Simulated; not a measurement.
Crystal: GaAs.

```
CELL_PARAMETERS angstrom
-2.47805 2.63170 1.48483
2.47805 -2.63170 1.48483
2.47805 2.63170 -1.48483
ATOMIC_POSITIONS crystal
As 0.95242 0.95242 0.00000
Ga 0.60206 0.10206 0.50000
```

Measurements of this composition are mostly on another form, of space group No. 216.

| Property | Result |
| --- | --- |
| Program | unnamed code |
| Task | relaxation of cell and atoms |
| Functional | BLYP |
| Potentials or basis | all-electron LAPW, scalar-relativistic |
| Basis error allowed | 0.001 eV/atom |
| k mesh | 10 × 10 × 10 |
| Occupations | tetrahedron |
| Spin | no spin polarisation |

At the start: volume 19.37 Å³/atom.

Q: Where does the relaxation end?

A: Over 8 steps the energy falls by 37.2 meV/atom and the volume is 21.55 Å³/atom (+11.3 %); space group I-4m2 (No. 119, to 0.05 Å).

Step by step:
```
step  energy change (eV)  largest force (eV/Å)  volume (Å³)
   1              0.0000                0.0275        38.73
   2             -0.0696                0.0377        42.99
   3             -0.0708                0.0320        43.02
   4             -0.0734                0.0063        43.11
   5             -0.0739                0.0057        43.15
   6             -0.0742                0.0010        43.16
   7             -0.0744                0.0002        43.11
   8             -0.0745                0.0006        43.11
```

Final structure:
```
As Ga
1.0
    -2.60984    2.60858    1.58297
     2.60984   -2.60858    1.58297
     2.60984    2.60858   -1.58297
As Ga
1 1
Direct
  0.90188 0.90188 0.00000
  0.65260 0.15260 0.50000
```

Caveat: with tetrahedron occupations forces and stress needn't match the slope of the energy.

Time and hardware: the BLYP cell relaxation behind this (2 atoms in its input) took 7.8 min of wall time on one thread of AMD EPYC 7R43 (Zen 3), with a peak memory of 0.59 GiB. The command was `dft run input.yaml --threads 1 --pin off --max-ram 3072MiB --backend cpu --events-out ev --progress --plain --runs-dir out`. The host was shared with other jobs. The program was a development build.
